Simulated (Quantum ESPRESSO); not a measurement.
CaTl:

```xyz
2
Lattice="3.8470 0.0000 0.0000 0.0000 3.8470 0.0000 0.0000 0.0000 3.8470" Properties=species:S:1:pos:R:3 pbc="T T T"
Tl    1.9235    1.9235    1.9235
Ca    0.0000    0.0000    0.0000
```

```yaml
Program: Quantum ESPRESSO 7.5
Task: single point
Functional: PBE
Potentials_or_basis: SSSP 1.3 efficiency PBE
Cutoff: 748 eV
Density_cutoff: 5987 eV
k_mesh: 7 × 7 × 7
Occupations: fermi-dirac, width 0.05 eV
Spin: no spin polarisation
```

On this cell: pressure 0.9 GPa; largest force zero by symmetry; band gap on the k mesh none (metal or under the smearing width).

The same run follows on a disturbed copy (atoms moved at random, drawn with an rms of 0.05 Å):

```
Tl Ca
1.0
     3.84700    0.00000    0.00000
     0.00000    3.84700    0.00000
     0.00000    0.00000    3.84700
Tl Ca
1 1
Direct
  0.49255 0.49695 0.50863
  0.98767 0.99643 0.01478
```

Q: What does the disturbed cell give?

A: The energy (extrapolated to zero smearing) moves by +0.5 meV/atom; pressure 0.9 GPa; largest force 0.067 eV/Å; band gap on the k mesh none (metal or under the smearing width).

Forces on the atoms (eV/Å):
```
Tl  -0.042 -0.004  0.052
Ca   0.042  0.004 -0.052
```

Time and hardware: of two timed runs behind this (PBE single point; inputs of 2 atoms), the shorter needed 26 s of wall time and the longer 2.4 min, on one thread of Arm Neoverse V1. Launch command: `OMP_NUM_THREADS=1 pw.x -in pw.in > pw.out`. The hosts were shared with other jobs.
